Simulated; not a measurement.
# Elastic constants of Ti (P6_3/mmc), step by step

```
Ti
1.0
     2.93581    0.00000    0.00000
    -1.46790    2.54248    0.00000
     0.00000    0.00000    4.64207
Ti
2
Direct
  0.33333 0.66667 0.25000
  0.66667 0.33333 0.75000
```

Unless marked otherwise, the numbers come from r²SCAN, all-electron LAPW, scalar-relativistic. k mesh 16×16×10, strains of ±0.008, Fermi-Dirac smearing of 0.100 eV, basis error target 0.5 meV/atom. The cell was relaxed by PAW under this functional.

The cell is hexagonal and carries a residual pressure of 0.01 GPa at this level. Each strain component that symmetry leaves independent is applied at ±0.008, the ions relax wherever a strain frees them, and the stress (tension positive, GPa) is read. Shears are engineering strains, γ = 2ε.

```csv
strain,size,σxx,σyy,σzz,σyz,σxz,σxy
xx,-0.008,-1.4807,-0.8212,-0.5851,0.0000,0.0000,0.0000
xx,+0.008,1.3595,0.7479,0.6307,0.0000,0.0000,0.0000
zz,-0.008,-0.6476,-0.6476,-1.5631,0.0000,0.0000,0.0000
zz,+0.008,0.5682,0.5682,1.5675,0.0000,0.0000,0.0000
yz,-0.008,-0.0239,-0.0272,0.0229,-0.3841,0.0000,0.0000
yz,+0.008,-0.0239,-0.0272,0.0229,0.3841,0.0000,0.0000
```

A central difference gives one constant, for example C11 ≈ (1.3595 − (-1.4807))/(0.016) = 177.5 GPa; the program then imposes the crystal's symmetry on the whole matrix.

(1) What are the independent elastic constants?

(2) Is the crystal stable against homogeneous strain?

(3) What moduli does a random aggregate of grains have?

(4) With the density of 4.588 g/cm³, how fast does sound travel, and what Debye temperature follows?

(5) How far do the constants move if PAW replaces LAPW in the same cell?

(6) How do the constants change if the ions are clamped to the homogeneous strain?

Results:

(1) C11 = 177.5, C12 = 98.1, C13 = 76.0, C33 = 195.7, C44 = 48.0 GPa.

(2) The least eigenvalue of the 6×6 matrix is 39.7 GPa, so yes.

(3) Voigt and Reuss bounds: B from 116.7 to 116.8 and G from 46.1 to 47.2 GPa; their means are B = 116.7 and G = 46.6 GPa. Then E = 9BG/(3B + G) = 123.4 GPa, ν = (3B − 2G)/(6B + 2G) = 0.324 and B/G = 2.50, on the ductile side of Pugh's 1.75 (a rule of thumb).

(4) 

```tsv
direction	slow (m/s)	middle (m/s)	fast (m/s)
x	2942	3235	6220
y	2942	3235	6220
z	3235	3235	6531
```

The mean of v⁻³ over directions and branches gives v_m = 3564 m/s and θ_D = (ħ/k_B) v_m (6π²n)^(1/3) = 410 K, n being atoms per volume. Young's modulus spans 116 to 154 GPa over directions, and the universal anisotropy index is 0.12.

(5) 

| constant | LAPW (GPa) | PAW (GPa) | difference |
| --- | --- | --- | --- |
| C11 | 177.5 | 177.2 | -0.3 |
| C12 | 98.1 | 98.1 | 0.0 |
| C13 | 76.0 | 76.0 | 0.0 |
| C33 | 195.7 | 195.4 | -0.3 |
| C44 | 48.0 | 47.8 | -0.2 |

(6) Clamped values, with the change against relaxed ions: C11 = 210.3 (+32.8), C12 = 65.3 (-32.8), C13 = 76.0 (+0.0), C33 = 195.7 (+0.0), C44 = 48.0 (+0.0) GPa.

Caveats: responses of metals move with mesh and smearing; elastic stability says nothing of phonons or of other phases; the frozen-core PAW files of the compared runs were fitted under PBE, their cores solved anew for this functional.

Timing: 3 timed runs behind this (r2SCAN elastic-constant; inputs of 2 atoms) took 6.1 to 14 min of wall time each, on one thread of Arm Neoverse V2. Launch command: `dft run input.yaml --threads 1 --pin off --max-ram 2560MiB --backend cpu --events-out ev --progress --plain --runs-dir out`. The hosts were shared, and the program was a development build.
